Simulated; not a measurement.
**Elastic constants of GeS₂: input and output**

All numbers below come from DFT PBEsol, scalar-relativistic, plane waves, PAW.

Launched with:
```bash
dft run input.yaml --threads 2 --pin off --max-ram 7168MiB --backend cpu --events-out ev --progress --plain --runs-dir out
```

Input (bare energies are in eV):
```yaml
crystal:
  lattice:
    - [3.4704184732, 0.0, 0.0]
    - [0.0, 3.4704184732, 0.0]
    - [0.0, 0.0, 11.0750715387]
  atoms:
    - { symbol: Ge, position: [0.0, 0.0, 0.5] }
    - { symbol: Ge, position: [0.5, 0.5, 0.0] }
    - { symbol: S, position: [0.0, 0.5, 0.8717500451] }
    - { symbol: S, position: [0.0, 0.5, 0.3717500451] }
    - { symbol: S, position: [0.5, 0.0, 0.6282499549] }
    - { symbol: S, position: [0.5, 0.0, 0.1282499549] }
basis:
  ecutwfc: 420
kpoints:
  mp_grid: { grid: [8, 8, 2] }
hamiltonian:
  xc: pbesol
scf:
  occupations: { method: fixed }
output:
  forces: true
  stress: true
  eigenvalues: true
elastic:
  mode: relaxed_ion
  stencil: two_point
```

From the output:
```
--- Elastic constants: 4 strain directions × 2 members + reference (group order 16) ---
  dense FFT box of the reference and of every strained cell: 24×24×75
  strains applied: 11, 33, 23, 12; error gains: componentwise 1.00 (the most a stress slope's error grows in a printed constant), spectral 1.41 (1 for all six strains in a standard setting)
  C = ∂σ_k/∂η_j (tension-positive GPa; Voigt order 11 22 33 23 13 12):
       140.238     -2.203      8.590      0.000      0.000     -0.000
        -2.203    140.238      8.590      0.000      0.000     -0.000
         8.583      8.583     14.658      0.000      0.000     -0.000
         0.000      0.000      0.000      6.278      0.000      0.000
         0.000      0.000      0.000      0.000      6.278      0.000
        -0.000      0.000      0.000      0.000      0.000      2.973
  reference stress σ⁰ (GPa):     -0.001     -0.001      0.007     -0.000     -0.000     -0.000
  C* (energy form; C + prestress term) asymmetry max|C*_kj − C*_jk| = 8.877e-4 GPa — a small one proves nothing (zero by symmetry where the batch's group is 432, −43m or m−3m); a large one is finite-difference/SCF noise where every solve ...
  moduli (Voigt/Reuss/Hill, GPa): K = 36.12/14.10/25.11   G = 21.78/6.37/14.08   E = 35.59   ν = 0.264
  mechanically stable: yes (min eigenvalue of sym C = 2.97 GPa)
  strain η (Voigt 11):  stress-route row diagonal C_11 = 140.24 GPa, energy-path curvature d²(F+E_count+ΔE)/dδ²/Ω₀ = 140.16 GPa
         δ    σ_11 (GPa) F (eV) n_scf n_hpsi n_pw
    -2.000e-3      -0.2838      -12048.3531819       9   26321   2648   relax 5 steps, max|allowed force component| 3.15e-5 eV/Å
     2.000e-3       0.2772      -12048.3531967       8   24572   2672   relax 4 steps, max|allowed force component| 2.25e-6 eV/Å
  strain η (Voigt 33):  stress-route row diagonal C_33 = 14.66 GPa, energy-path curvature d²(F+E_count+ΔE)/dδ²/Ω₀ = 14.46 GPa
         δ    σ_33 (GPa) F (eV) n_scf n_hpsi n_pw
    -2.000e-3      -0.0227      -12048.3534125       7   14445   2656   relax 3 steps, max|allowed force component| 5.01e-6 eV/Å
     2.000e-3       0.0360      -12048.3533961       9   15732   2656   relax 3 steps, max|allowed force component| 3.55e-7 eV/Å
  strain η (Voigt 23):  stress-route row diagonal C_44 = 6.28 GPa, energy-path curvature d²(F+E_count+ΔE)/dδ²/Ω₀ = 6.26 GPa
         δ    σ_23 (GPa) F (eV) n_scf n_hpsi n_pw
    -2.000e-3      -0.0126      -12048.3534128      10   27894   2652   relax 8 steps, max|allowed force component| 2.40e-5 eV/Å
     2.000e-3       0.0126      -12048.3534128       9   29518   2652   relax 4 steps, max|allowed force component| 8.39e-6 eV/Å
  strain η (Voigt 12):  stress-route row diagonal C_66 = 2.97 GPa, energy-path curvature d²(F+E_count+ΔE)/dδ²/Ω₀ = 3.02 GPa
         δ    σ_12 (GPa) F (eV) n_scf n_hpsi n_pw
    -2.000e-3      -0.0059      -12048.3534164       9   22035   2648   relax 1 steps, max|allowed force component| 7.68e-7 eV/Å
     2.000e-3       0.0059      -12048.3534164       9   22028   2648   relax 1 steps, max|allowed force component| 7.68e-7 eV/Å
```

Time: 3.5 min on 2 threads of Intel(R) Xeon(R) Platinum 8488C (Sapphire Rapids) (shared host), peak memory 0.6 GiB.

The crystal is built of layers and no dispersion correction was added, so the binding between them is poorly described, and with it their spacing and whatever depends on it.

This form isn't the usual stable structure of the compound.